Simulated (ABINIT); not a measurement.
# HfPbO3 (Pm-3m) in ABINIT: notebook

Runs on HfPbO3. Level: PBEsol. Tasks: single point.

All numbers are computed with ABINIT 10.8.3 (patched build); they aren't measurements. Logs are shortened: lines on timing, memory, paths and dates and some standing lists are left out, and cuts for length are marked. The log counts tension as positive stress, the text compression.

### Step 1. The structure

The structure is cubic, space group Pm-3m (No. 221). The conventional cell has a = 4.155 Å, b = 4.155 Å, c = 4.155 Å, α = 90.00°, β = 90.00°, γ = 90.00°. Pb (site symmetry m-3m) has 12 O at 2.94 Å as nearest neighbours. Around Hf (site symmetry m-3m) lie 6 O at 2.08 Å. Around O (site symmetry 4/mmm) lie 2 Hf at 2.08 Å.

The cell comes from a database or a generator and needn't be the stable form of this composition.

### Step 2. Single point, PBEsol

File run.abi:

```
pp_dirpath "./"
pseudos "Pb.upf, Hf.upf, O.upf"

acell 3*1.0 Angstrom
rprim
     4.1554810000     0.0000000000     0.0000000000
     0.0000000000     4.1554810000     0.0000000000
     0.0000000000     0.0000000000     4.1554810000
ntypat 3
znucl 82 72 8
natom 5
typat 1 2 3 3 3
xred
     0.0000000000     0.0000000000     0.0000000000
     0.5000000000     0.5000000000     0.5000000000
     0.5000000000     0.5000000000     0.0000000000
     0.5000000000     0.0000000000     0.5000000000
     0.0000000000     0.5000000000     0.5000000000

ecut 979.609905 eV

kptopt 1
ngkpt 5 5 5
nshiftk 1
shiftk 0.0 0.0 0.0

ixc -116133

nband 27
occopt 3
tsmear 0.05 eV

nstep 100
tolvrs 1.0e-10

iomode 3
prtwf 0
prteig 0
prtebands 0
prtden 1
prtvha 1
prtvclmb 1
prtpot 1
prtelf 1
```

Potentials or basis: PseudoDojo NC SR PBEsol v0.4.1 standard.

Run with:

```console
abinit run.abi > log 2>&1
```

run.abo:

```text
.Version 10.8.3 of ABINIT
 Symmetries : space group Pm -3 m (#221); Bravais cP (primitive cubic)
================================================================================
 Values of the parameters that define the memory need of the present run
     intxc =       0    ionmov =       0      iscf =       7    lmnmax =       8
     lnmax =       8     mgfft =      45  mpssoang =       4    mqgrid =    3001
     natom =       5  nloc_mem =       1    nspden =       1   nspinor =       1
    nsppol =       1      nsym =      48    n1xccc =    2501    ntypat =       3
    occopt =       3   xclevel =       2
       mpw =        5013          nfft =       91125          nkpt =          10
================================================================================
================================================================================

--------------------------------------------------------------------------------
------------- Echo of variables that govern the present computation ------------
--------------------------------------------------------------------------------
 -outvars: echo values of preprocessed input variables --------
            acell      1.8897261259E+00  1.8897261259E+00  1.8897261259E+00 Bohr
              amu      2.07200000E+02  1.78490000E+02  1.59994000E+01
             ecut      3.60000000E+01 Hartree
              ixc     -116133
         kptrlatt        5    0    0      0    5    0      0    0    5
          kptrlen      3.92636051E+01
            natom           5
            nband          27
            ngfft          45      45      45
             nkpt          10
            nstep         100
             nsym          48
           ntypat           3
           occopt           3
        prtebands           0
           prteig           0
           prtelf           1
           prtpot           1
         prtvclmb           1
           prtvha           1
            prtwf           0
            rprim      4.1554810000E+00  0.0000000000E+00  0.0000000000E+00
                       0.0000000000E+00  4.1554810000E+00  0.0000000000E+00
                       0.0000000000E+00  0.0000000000E+00  4.1554810000E+00
          spgroup         221
           tolvrs      1.00000000E-10
           tsmear      1.83746611E-03 Hartree
            typat      1  2  3  3  3
           xangst      0.0000000000E+00  0.0000000000E+00  0.0000000000E+00
                       2.0777405000E+00  2.0777405000E+00  2.0777405000E+00
                       2.0777405000E+00  2.0777405000E+00  0.0000000000E+00
                       2.0777405000E+00  0.0000000000E+00  2.0777405000E+00
                       0.0000000000E+00  2.0777405000E+00  2.0777405000E+00
            xcart      0.0000000000E+00  0.0000000000E+00  0.0000000000E+00
                       3.9263605057E+00  3.9263605057E+00  3.9263605057E+00
                       3.9263605057E+00  3.9263605057E+00  0.0000000000E+00
                       3.9263605057E+00  0.0000000000E+00  3.9263605057E+00
                       0.0000000000E+00  3.9263605057E+00  3.9263605057E+00
             xred      0.0000000000E+00  0.0000000000E+00  0.0000000000E+00
                       5.0000000000E-01  5.0000000000E-01  5.0000000000E-01
                       5.0000000000E-01  5.0000000000E-01  0.0000000000E+00
                       5.0000000000E-01  0.0000000000E+00  5.0000000000E-01
                       0.0000000000E+00  5.0000000000E-01  5.0000000000E-01
            znucl       82.00000   72.00000    8.00000

================================================================================

 chkinp: Checking input parameters for consistency.

================================================================================
== DATASET  1 ==================================================================

--- !DatasetInfo
iteration_state: {dtset: 1, }
dimensions: {natom: 5, nkpt: 10, mband: 27, nsppol: 1, nspinor: 1, nspden: 1, mpw: 5013, }
cutoff_energies: {ecut:  36.0, pawecutdg:  -1.0, }
electrons: {nelect:   4.40000000E+01, charge:   0.00000000E+00, occopt:   3.00000000E+00, tsmear:   1.83746611E-03, }
meta: {optdriver: 0, ionmov: 0, optcell: 0, iscf: 7, paral_kgb: 0, }
...

 Real(R)+Recip(G) space primitive vectors, cartesian coordinates (Bohr,Bohr^-1):
 R(1)=  7.8527210  0.0000000  0.0000000  G(1)=  0.1273444  0.0000000  0.0000000
 R(2)=  0.0000000  7.8527210  0.0000000  G(2)=  0.0000000  0.1273444  0.0000000
 R(3)=  0.0000000  0.0000000  7.8527210  G(3)=  0.0000000  0.0000000  0.1273444
 Unit cell volume ucvol=  4.8423983E+02 bohr^3
 Angles (23,13,12)=  9.00000000E+01  9.00000000E+01  9.00000000E+01 degrees

[... 86 lines left out ...]
- [  0.0000E+00,   5.0000E-01,   5.0000E-01,  O]
cartesian_forces: # hartree/bohr
- [ -0.00000000E+00,  -0.00000000E+00,  -0.00000000E+00, ]
- [ -0.00000000E+00,  -0.00000000E+00,  -0.00000000E+00, ]
- [ -0.00000000E+00,  -0.00000000E+00,  -0.00000000E+00, ]
- [ -0.00000000E+00,  -0.00000000E+00,  -0.00000000E+00, ]
- [ -0.00000000E+00,  -0.00000000E+00,  -0.00000000E+00, ]
force_length_stats: {min:   0.00000000E+00, max:   0.00000000E+00, mean:   0.00000000E+00, }
...

 Integrated electronic density in atomic spheres:
 ------------------------------------------------
 Atom  Sphere_radius  Integrated_density
    1        2.00000         10.04758645
    2        2.00000          8.33987899
    3        2.00000          6.17989855
    4        2.00000          6.17989855
    5        2.00000          6.17989855
================================================================================

 ----iterations are completed or convergence reached----

 Mean square residual over all n,k,spin=   21.584E-07; max=  15.366E-05
 reduced coordinates (array xred) for    5 atoms
       0.000000000000      0.000000000000      0.000000000000
       0.500000000000      0.500000000000      0.500000000000
       0.500000000000      0.500000000000      0.000000000000
       0.500000000000      0.000000000000      0.500000000000
       0.000000000000      0.500000000000      0.500000000000
 rms dE/dt=  0.0000E+00; max dE/dt=  0.0000E+00; dE/dt below (all hartree)
    1       0.000000000000      0.000000000000      0.000000000000
    2       0.000000000000      0.000000000000      0.000000000000
    3       0.000000000000      0.000000000000      0.000000000000
    4       0.000000000000      0.000000000000      0.000000000000
    5       0.000000000000      0.000000000000      0.000000000000

 cartesian coordinates (angstrom) at end:
    1      0.00000000000000     0.00000000000000     0.00000000000000
    2      2.07774050000000     2.07774050000000     2.07774050000000
    3      2.07774050000000     2.07774050000000     0.00000000000000
    4      2.07774050000000     0.00000000000000     2.07774050000000
    5      0.00000000000000     2.07774050000000     2.07774050000000

 cartesian forces (hartree/bohr) at end:
    1     -0.00000000000000    -0.00000000000000    -0.00000000000000
    2     -0.00000000000000    -0.00000000000000    -0.00000000000000
    3     -0.00000000000000    -0.00000000000000    -0.00000000000000
    4     -0.00000000000000    -0.00000000000000    -0.00000000000000
    5     -0.00000000000000    -0.00000000000000    -0.00000000000000
 frms,max,avg= 0.0000000E+00 0.0000000E+00   0.000E+00  0.000E+00  0.000E+00 h/b

 cartesian forces (eV/Angstrom) at end:
    1     -0.00000000000000    -0.00000000000000    -0.00000000000000
    2     -0.00000000000000    -0.00000000000000    -0.00000000000000
    3     -0.00000000000000    -0.00000000000000    -0.00000000000000
    4     -0.00000000000000    -0.00000000000000    -0.00000000000000
    5     -0.00000000000000    -0.00000000000000    -0.00000000000000
 frms,max,avg= 0.0000000E+00 0.0000000E+00   0.000E+00  0.000E+00  0.000E+00 e/A
 length scales=  1.889726125908  1.889726125908  1.889726125908 bohr
              =  1.000000000000  1.000000000000  1.000000000000 angstroms
 Fermi (or HOMO) energy (hartree) =   0.22662   Average Vxc (hartree)=  -0.42371
 Eigenvalues (hartree) for nkpt=  10  k points:
 kpt#   1, nband= 27, wtk=  0.00800, kpt=  0.0000  0.0000  0.0000 (reduced coord)
  -2.02317   -0.87567   -0.87567   -0.87567   -0.44546   -0.42048   -0.42048   -0.39597
  -0.39597   -0.39597   -0.39008   -0.39008   -0.05148    0.07790    0.07790    0.07790
   0.14145    0.14145    0.14145    0.15983    0.15983    0.15983    0.33014    0.33014
   0.33014    0.41256    0.41256
      occupation numbers for kpt#   1
   2.00000    2.00000    2.00000    2.00000    2.00000    2.00000    2.00000    2.00000
   2.00000    2.00000    2.00000    2.00000    2.00000    2.00000    2.00000    2.00000
   2.00000    2.00000    2.00000    2.00000    2.00000    2.00000    0.00000    0.00000
   0.00000    0.00000    0.00000
 prteigrs : prtvol=0 or 1, do not print more k-points.

--- !EnergyTerms
iteration_state     : {dtset: 1, }
comment             : Components of total free energy in Hartree
kinetic             :  8.19655139297930E+01
hartree             :  3.06729833855621E+01
xc                  : -4.63412809287879E+01
Ewald energy        : -1.27434682339648E+02
psp_core            :  7.72388723787686E+00
local_psp           : -1.03435491656111E+02
non_local_psp       : -1.94812645295789E+01
internal            : -1.76330334900894E+02
'-kT*entropy'       : -2.11311428465392E-15
total_energy        : -1.76330334900894E+02
total_energy_eV     : -4.79819284987141E+03
band_energy         : -1.39948122655757E+01
...

 Cartesian components of stress tensor (hartree/bohr^3)
  sigma(1 1)=  2.23597784E-04  sigma(3 2)=  0.00000000E+00
  sigma(2 2)=  2.23597784E-04  sigma(3 1)=  0.00000000E+00
  sigma(3 3)=  2.23597784E-04  sigma(2 1)=  0.00000000E+00

-Cartesian components of stress tensor (GPa)         [Pressure= -6.5785E+00 GPa]
- sigma(1 1)=  6.57847392E+00  sigma(3 2)=  0.00000000E+00
- sigma(2 2)=  6.57847392E+00  sigma(3 1)=  0.00000000E+00
- sigma(3 3)=  6.57847392E+00  sigma(2 1)=  0.00000000E+00

== END DATASET(S) ==============================================================
================================================================================

 -outvars: echo values of variables after computation  --------
            acell      1.8897261259E+00  1.8897261259E+00  1.8897261259E+00 Bohr
           etotal     -1.7633033490E+02
            fcart     -0.0000000000E+00 -0.0000000000E+00 -0.0000000000E+00
                      -0.0000000000E+00 -0.0000000000E+00 -0.0000000000E+00
                      -0.0000000000E+00 -0.0000000000E+00 -0.0000000000E+00
                      -0.0000000000E+00 -0.0000000000E+00 -0.0000000000E+00
                      -0.0000000000E+00 -0.0000000000E+00 -0.0000000000E+00
            rprim      4.1554810000E+00  0.0000000000E+00  0.0000000000E+00
                       0.0000000000E+00  4.1554810000E+00  0.0000000000E+00
                       0.0000000000E+00  0.0000000000E+00  4.1554810000E+00
           strten      2.2359778376E-04  2.2359778376E-04  2.2359778376E-04
                       0.0000000000E+00  0.0000000000E+00  0.0000000000E+00
           xangst      0.0000000000E+00  0.0000000000E+00  0.0000000000E+00
                       2.0777405000E+00  2.0777405000E+00  2.0777405000E+00
                       2.0777405000E+00  2.0777405000E+00  0.0000000000E+00
                       2.0777405000E+00  0.0000000000E+00  2.0777405000E+00
                       0.0000000000E+00  2.0777405000E+00  2.0777405000E+00
             xred      0.0000000000E+00  0.0000000000E+00  0.0000000000E+00
                       5.0000000000E-01  5.0000000000E-01  5.0000000000E-01
                       5.0000000000E-01  5.0000000000E-01  0.0000000000E+00
                       5.0000000000E-01  0.0000000000E+00  5.0000000000E-01
                       0.0000000000E+00  5.0000000000E-01  5.0000000000E-01
 Calculation completed.
```

Wall time 72 s (1 thread of Arm Neoverse V1, shared host); peak memory 0.1 GiB.

Results:

- Free energy: -4798.1928 eV
- Pressure: -6.6 GPa
- Band gap on the k mesh: 2.85 eV, indirect (least direct gap 3.06 eV)
- Valence electrons inside the program's atomic spheres: Pb 10.05; Hf 8.34; O 6.18

Levels at points of the mesh, in eV from the valence-band top:
| k point | band 18 | band 19 | band 20 | band 21 | band 22 | band 23 | band 24 | band 25 | band 26 | band 27 |
| --- | --- | --- | --- | --- | --- | --- | --- | --- | --- | --- |
| (0.00, 0.00, 0.00) | -0.85 | -0.85 | -0.35 | -0.35 | -0.35 | 4.29 | 4.29 | 4.29 | 6.53 | 6.53 |

Caveat: the cutoff is short for stress, so the pressure is rough; spin-orbit coupling is left out, which as a rule narrows the gap of such compounds by several tenths of an eV; an odd mesh through Γ misses points on the zone boundary, where band edges often lie.

(Continued in part 2 of 2.)
